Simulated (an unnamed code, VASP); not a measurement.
## RbCl in VASP and in the unnamed code

```
Rb Cl
1.0
     3.81100   -0.15744    0.15744
    -0.15744    3.81100   -0.15744
     0.15744   -0.15744    3.81100
Rb Cl
1 1
Cartesian
  0.0000 0.0000 0.0000
  1.9055 1.7481 1.9055
```

Alike in both runs: task single point; functional PBE; k mesh 6 × 6 × 6; occupations gaussian, width 0.02 eV; no spin polarisation.

```csv
,VASP,unnamed code
version,VASP 6.6.1,unnamed code
potentials or method,"VASP PAW PBE potentials, release 64 (Rb_sv, Cl)","scalar-relativistic, plane waves, PAW"
plane-wave cutoff (eV),520,420
valence electrons in the cell,16,16
```

```tsv
	VASP	unnamed code	unnamed code less VASP
gap on the k mesh at the Fermi level (eV)	5.46	5.47	+0.004
least direct gap on the mesh (eV)	5.51	5.51	+0.002
pressure (GPa)	4.3	4.2	-0.04
largest component of the traceless stress (GPa)	0.73	0.72	-0.012
```

A k mesh can miss the band edges.

Run times:

- unnamed code: 5.3 s of wall time on 1 thread (processor not recorded), started by `dft run input.yaml --threads 1 --pin off --max-ram 1331MiB --backend cpu --events-out ev --progress --plain --runs-dir out`.

Each time is that of a single run on a shared host, so it is rough. A run may also have computed things that aren't shown. The unnamed code was a development build. These times show the scale of the cost.
